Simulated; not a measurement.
**Relaxation of VRu**

Method: DFT r2SCAN, scalar-relativistic, plane waves, PAW. Run with 500 eV cutoff, 8×8×8 k-mesh, Gaussian smearing of 0.10 eV, collinear spin.

What was changed: 4 of 4 Ta sites taken by V, cell and atoms relaxed.

With moments and this functional the run may sit in a state above the lowest one.

Command:

```bash
dft run input.yaml --threads 1 --pin off --max-ram 2560MiB --backend cpu --events-out ev --progress --plain --runs-dir out
```

Input:

```yaml
crystal:
  lattice:
    - [-2.9964146741, 2.9964146741, 2.9964146741]
    - [2.9964146741, -2.9964146741, 2.9964146741]
    - [2.9964146741, 2.9964146741, -2.9964146741]
  atoms:
    - { symbol: V, position: [0.5, 0.5, 0.5], spin: 1.02 }
    - { symbol: V, position: [0.0, 0.0, 0.5], spin: 1.02 }
    - { symbol: V, position: [0.0, 0.5, 0.0], spin: 1.02 }
    - { symbol: V, position: [0.5, 0.0, 0.0], spin: 1.02 }
    - { symbol: Ru, position: [0.0, 0.0, 0.0], spin: -0.23 }
    - { symbol: Ru, position: [0.5, 0.5, 0.0], spin: -0.23 }
    - { symbol: Ru, position: [0.5, 0.0, 0.5], spin: -0.23 }
    - { symbol: Ru, position: [0.0, 0.5, 0.5], spin: -0.23 }
basis:
  ecutwfc: 500
kpoints:
  mp_grid: { grid: [8, 8, 8] }
hamiltonian:
  xc: r2scan
scf:
  occupations: { method: gaussian, width: 0.1 }
output:
  forces: true
  stress: true
  eigenvalues: true
  populations: true
magnetization:
  spin_polarized: true
relax:
  adjacent_minimum: "off"
  f_tol: 0.015
  max_steps: 60
  cell: { stress_tol: 0.15 }
```

F is the free energy. Steps run on the plane waves of an earlier cell, but the last one, and at times one on the way, on a freshly chosen basis, so a repeated geometry can differ a little in energy.

Steps:

| step | F − F(1) (eV) | largest force component (eV/Å) | V (Å³/atom) | P (GPa) |
| --- | --- | --- | --- | --- |
| 1 | 0.0000 | 0.000 | 13.452 | 0.31 |
| 2 | 0.0000 | 0.000 | 13.478 | -0.18 |
| 3 | -0.0001 | 0.000 | 13.468 | 0.00 |
| 4 | -0.0001 | 0.000 | 13.468 | 0.00 |

Relaxed structure:

```cif
data_structure
_symmetry_space_group_name_H-M 'P 1'
_symmetry_Int_Tables_number 1
_cell_length_a 5.1921
_cell_length_b 5.1921
_cell_length_c 5.1921
_cell_angle_alpha 109.471
_cell_angle_beta 109.471
_cell_angle_gamma 109.471
_cell_volume 107.75
loop_
_atom_site_label
_atom_site_type_symbol
_atom_site_fract_x
_atom_site_fract_y
_atom_site_fract_z
_atom_site_occupancy
V1 V 0.50000 0.50000 0.50000 1
V2 V 0.00000 0.00000 0.50000 1
V3 V 0.00000 0.50000 0.00000 1
V4 V 0.50000 0.00000 0.00000 1
Ru1 Ru 0.00000 0.00000 0.00000 1
Ru2 Ru 0.50000 0.50000 0.00000 1
Ru3 Ru 0.50000 0.00000 0.50000 1
Ru4 Ru 0.00000 0.50000 0.50000 1
```

The structure is cubic, space group Pm-3m (No. 221). The conventional cell has a = 2.998 Å, b = 2.998 Å, c = 2.998 Å, α = 90.00°, β = 90.00°, γ = 90.00°. V (site symmetry m-3m) is surrounded by 8 Ru at 2.60 Å. Ru (site symmetry m-3m) has 8 V at 2.60 Å as nearest neighbours.

The run converged. The run took 4.3 min on 1 thread of Intel(R) Xeon(R) Platinum 8259CL CPU @ 2.50GHz (Skylake/Cascade Lake), with other jobs on the host, peak memory 1 GiB.